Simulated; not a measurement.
# AgSbTe2: a single-point run

Aim: a sound single-point run of AgSbTe2. The structure is shown as the input types it.

Method: density functional or hybrid calculation with the settings of its input, plane waves (as first typed).

3 further runs of the same task are left out: 3 that didn't finish.

### 1 The system as given

Symmetry: P4/mmm, No. 123, tetragonal system. The conventional cell has a = 4.257 Å, b = 4.257 Å, c = 6.241 Å, α = 90.00°, β = 90.00°, γ = 90.00°. Around Ag (site symmetry 4/mmm) lie 6 Te at 3.01 to 3.12 Å. Around Sb (site symmetry 4/mmm) lie 6 Te at 3.01 to 3.12 Å. Te (site symmetry 4/mmm) is surrounded by 4 Ag at 3.01 Å and 2 Sb at 3.12 Å. Te (site symmetry 4/mmm) is surrounded by 4 Sb at 3.01 Å and 2 Ag at 3.12 Å.

Structure file:

```
CELL_PARAMETERS angstrom
4.25688 0.00000 0.00000
0.00000 4.25688 0.00000
0.00000 0.00000 6.24134
ATOMIC_POSITIONS crystal
Ag 0.50000 0.50000 0.00000
Sb 0.00000 0.00000 0.50000
Te 0.00000 0.00000 0.00000
Te 0.50000 0.50000 0.50000
```

### 2 Running it

File input.yaml:

```yaml
crystal:
  lattice:
    - [4.256884375, 0.0, 0.0]
    - [0.0, 4.256884375, 0.0]
    - [0.0, 0.0, 6.2413436484]
  atoms:
    - { symbol: Ag, position: [0.5, 0.5, 0.0] }
    - { symbol: Sb, position: [0.0, 0.0, 0.5] }
    - { symbol: Te, position: [0.0, 0.0, 0.0] }
    - { symbol: Te, position: [0.5, 0.5, 0.5] }
kpoints:
  mp_grid: { grid: [4, 4, 4] }
hamiltonian:
  xc: r2scan
scf:
  occupations: { method: fermi_dirac, width: 0.02 }
  n_extra_bands: 5
  max_iter: 91
output:
  forces: true
  stress: true
  eigenvalues: true
basis:
  ecutwfc: 160
```

Run with:

```sh
$ dft run input.yaml --threads 4 --pin off --max-ram 3686MiB --backend cpu --events-out ev --progress --plain --runs-dir out
```

Q: Will this input give a usable result? If not, why, and what should change?

The program finished normally, with warnings (cutoff below recommended). Its log warns: «basis.ecutwfc = 160 eV is below the records' recommended 500 eV ...»

The suspect setting: basis.ecutwfc is 160. The basis cutoff is far too low: the plane waves can't represent the orbitals near the cores. The potentials' recommended cutoff is 500 eV.

The test: delete basis.ecutwfc (the default then holds).

Of two timed runs behind this (inputs of 4 atoms), the shorter took 1.4 s of wall time and the longer 4.2 s, on 4 threads of Arm Neoverse V1. For example: r2SCAN single point, 4.2 s. The hosts were shared, so the times are rough. The program was a development build.
